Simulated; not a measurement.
# Te$_{2}$W under strain

The calculation used DFT PBE+D3(BJ), scalar-relativistic, plane waves, PAW. (420 eV cutoff, 12×12×2 k-mesh, Gaussian smearing of 0.02 eV, no spin polarisation)

The relaxed crystal:

```
CELL_PARAMETERS angstrom
3.49990 0.00000 0.00000
-1.74995 3.03100 0.00000
0.00000 0.00000 13.74281
ATOMIC_POSITIONS crystal
Te 0.33333 0.66667 0.88284
Te 0.66667 0.33333 0.11716
Te 0.66667 0.33333 0.38284
Te 0.33333 0.66667 0.61716
W 0.33333 0.66667 0.25000
W 0.66667 0.33333 0.75000
```

Deformation: c alone is stretched, the rest of the cell is held and the atoms relax, all within the symmetry that the strain leaves. Energies are extrapolated to zero smearing. Gaps are Kohn–Sham gaps over the whole zone.

Spin-orbit coupling is left out, which matters for the bands and energies of heavy elements.

```
strain (%)  ΔE (meV/atom) a (Å) b (Å) c (Å) gap (eV)
      -4.5           14.1  3.500  3.500  13.124      0.42
      -3.0            5.7  3.500  3.500  13.331      0.54
      -1.5            1.3  3.500  3.500  13.537      0.63
      +0.0            0.0  3.500  3.500  13.743      0.69
      +1.5            1.1  3.500  3.500  13.949      0.71
      +3.0            4.0  3.500  3.500  14.155      0.74
      +4.5            8.3  3.500  3.500  14.361      0.77
```

Problem. What stiffness (1/V) d²E/dε² at zero strain does a cubic fit over all points give?

Solution. A cubic fit gives (1/V) d²E/dε² = 73 GPa at zero strain (the elastic constant along c at held a and b).

Problem. How fast does the gap move with strain on either side?

Solution. 37 meV per percent on the compressed side and 17 meV per percent on the stretched side; it is indirect at -1.5 %, indirect at zero and indirect at +1.5 %.

This form isn't the usual stable structure of the compound.

Run times: 14 of the runs behind this (inputs of 6 atoms) took 8.8 to 58 s of wall time each (median 41 s), on one thread of Arm Neoverse V2 or Intel Xeon Platinum 8375C (Ice Lake). Of these: PBE+D3(BJ) single point, 8.8 s; PBE+D3(BJ) relaxation (6 runs), 48 to 58 s each. Launch command: `dft run input.yaml --threads 1 --pin off --max-ram 2560MiB --backend cpu --events-out ev --progress --plain --runs-dir out`. The times give a sense of scale, and aren't a controlled comparison. The hosts were shared, and the program was a development build.
